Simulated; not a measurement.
Runs of the program on AlRu. The structure is cubic, space group Pm-3m (No. 221). The conventional cell has a = 2.992 Å, b = 2.992 Å, c = 2.992 Å, α = 90.00°, β = 90.00°, γ = 90.00°. Around Ru (site symmetry m-3m) lie 8 Al at 2.59 Å. Al (site symmetry m-3m) has 8 Ru at 2.59 Å as nearest neighbours.

```csv
task,level,U,cutoff (eV),smearing,basis error allowed,gap on the mesh (eV),pressure (GPa),V0 of scaled cells (Å³/atom),B0 (GPa)
equation of state,LDA,-,-,fermi-dirac 0.05 eV,0.001 eV/atom,-,-,12.88,232
equation of state,PBE,-,-,fermi-dirac 0.05 eV,0.0005 eV/atom,-,-,13.55,203
equation of state,PBEsol,-,-,fermi-dirac 0.05 eV,0.001 eV/atom,-,-,13.18,220
single point,PBE,-,241,gaussian 0.1 eV,0.001 eV/atom,none,2.5,-,-
density of states,r2SCAN+U,Ru d U = 3.5 eV,241,gaussian 0.05 eV,0.001 eV/atom,none,(a),-,-
single point,LDA,-,241,gaussian 0.1 eV,0.001 eV/atom,none,-8.2,-,-
band structure,PBEsol,-,241,fermi-dirac 0.05 eV,0.001 eV/atom,-,(b),-,-
equation of state,r2SCAN,-,-,fermi-dirac 0.05 eV,0.001 eV/atom,-,-,13.27,221
```

Alike in all rows: potentials or basis all-electron LAPW, scalar-relativistic; no spin polarisation; cell as given; k mesh 9 × 9 × 9.

Question: Estimate the missing entries.

Answer: (a) -3.6; (b) -3.4.

Caveats: U is the effective U less J, on atomic orbitals that reach past the spheres (some runs); U without spin polarisation on a metal has little footing (some runs); the U is typed as a test and isn't derived for this compound (some runs).

A k mesh can miss the band edges, and the runs leave out spin-orbit coupling on Ru.

A gap of «none» marks a metal or a gap under the smearing width.

Not every run made on this cell is shown here.

Cost: 8 timed runs behind this (inputs of 2 atoms) needed 5.3 s to 2.2 min of wall time each (median 37 s), on one thread of various Arm Neoverse and Intel Xeon processors. Of these: LDA single point, 5.3 s; PBE single point, 5.5 s; PBEsol band structure, 21 s; LDA equation of state, 96 s; PBEsol equation of state, 98 s; r2SCAN equation of state, 2.2 min. This isn't a like-for-like benchmark. The hosts were shared with other jobs. The program was a development build.
